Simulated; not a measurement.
# EuO: single point with PBEsol

EuO:

```xyz
2
Lattice="0.0000 2.5720 2.5720 2.5720 0.0000 2.5720 2.5720 2.5720 0.0000" Properties=species:S:1:pos:R:3 pbc="T T T"
Eu    0.0000    0.0000    0.0000
O     2.5720    2.5720    2.5720
```

```yaml
Program: an electronic-structure code
Task: single point
Functional: PBEsol
Potentials_or_basis: built-in PAW
Cutoff: "420 eV (not typed: the program's choice for these potentials)"
k_mesh: 9 × 9 × 9
Occupations: gaussian, width 0.1 eV
Spin: collinear spin, ferromagnetic start
Starting_moments: "[7.0, 0.0] μB"
```

The pressure is -9.1 GPa. The band gap on the k mesh is none (metal or under the smearing width). The net moment is 6.97 μB per cell and the absolute moment is 7.17 μB per cell. The site moments are Eu +6.61; O -0.08 μB.

Levels at points of the mesh, in eV from the Fermi level:
Spin up:
```tsv
k point	band 12	band 13	band 14	band 15	band 16	band 17	band 18	band 19
(0.00, 0.00, 0.00)	-0.26	-0.26	0.04	0.04	0.04	1.60	1.60	1.60
```
Spin down:
| k point | band 4 | band 5 | band 6 | band 7 | band 8 | band 9 | band 10 | band 11 | band 12 | band 13 |
| --- | --- | --- | --- | --- | --- | --- | --- | --- | --- | --- |
| (0.00, 0.00, 0.00) | -17.48 | -17.48 | -3.78 | -3.78 | -3.78 | 0.56 | 2.71 | 2.71 | 2.71 | 3.54 |

Wall time 2.1 s on 2 threads of Intel(R) Xeon(R) Platinum 8375C CPU @ 2.90GHz (Ice Lake), on a shared host, peak memory 0.42 GiB.

The gap isn't set beside the measured one, since this odd mesh misses points on the zone boundary.

Caveat: the pressure holds a Pulay correction of +0.5 GPa for the finite cutoff; spin-orbit coupling is left out, which moves the levels of the heavy elements; a cell with one magnetic atom can't hold antiferromagnetic order, which such compounds often take; without U or exact exchange the f levels are misplaced, which can close gaps and shift moments and volumes; the PAW data sets come from PBE, with cores solved anew for the run's functional, which leaves a small shift of forces and pressure. The state reached can hang on the start; a lower one may exist.
